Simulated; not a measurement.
**La₂S₃, one structure, two calculations**

Cell: a Materials Project structure (computed, not necessarily an observed phase), taken as it stands.

Space group Pnma (No. 62); a = 7.6278, b = 4.1583, c = 15.8954 Å.

```
site  Wyckoff  site symmetry       x       y       z
 La1       4c            .m.  0.1462  0.2500  0.7952
 La5       4c            .m.  0.7642  0.2500  0.4558
  S9       4c            .m.  0.3712  0.2500  0.4330
 S13       4c            .m.  0.1457  0.2500  0.2196
 S17       4c            .m.  0.4882  0.7500  0.1095
```

One atom of each set is listed.

First run. Method: Kohn–Sham DFT, PBE, plane waves and PAW, scalar-relativistic, 420 eV cutoff, Γ-centred 4×7×2 k-points, Fermi–Dirac smearing 0.02 eV.

| site | V_zz (10²¹ V/m²) | η |
| --- | --- | --- |
| La1 | -7.35 | 0.43 |
| La5 | -5.51 | 0.36 |
| S9 | -2.14 | 0.89 |
| S13 | 3.11 | 0.85 |
| S17 | -4.05 | 0.22 |

Second run. The same atoms and settings, except that the functional is r2SCAN and the cutoff is 500 eV.

Q: What does the second run give?

A: 

```
site   V_zz     η  change of V_zz
 La1  -7.52  0.43           -0.17
 La5  -5.65  0.35           -0.14
  S9  -2.19  0.92           -0.05
 S13   3.21  0.80           +0.10
 S17  -3.79  0.23           +0.26
```

The largest change of V_zz is on S17, from -4.05 to -3.79. In per cent, |V_zz| changes by +2 on La, -6 to +3 on S (all sites that start above 0.5).

For the first run: Without spin–orbit coupling (the program notes it for La) the gradients can shift by some per cent, and by up to a factor of two, as the program warns.
For the second run: Without spin–orbit coupling (the program notes it for La) the gradients can shift by some per cent, and by up to a factor of two, as the program warns.

Cost: of two timed runs behind this (inputs of 20 atoms), the shorter took 2.6 min of wall time and the longer 5 min, on one thread of Arm Neoverse V1. Launch command: `dft run input.yaml --threads 1 --pin off --max-ram 2560MiB --backend cpu --events-out ev --progress --plain --runs-dir out`. The hosts were shared, so the times are rough. The program was a development build.
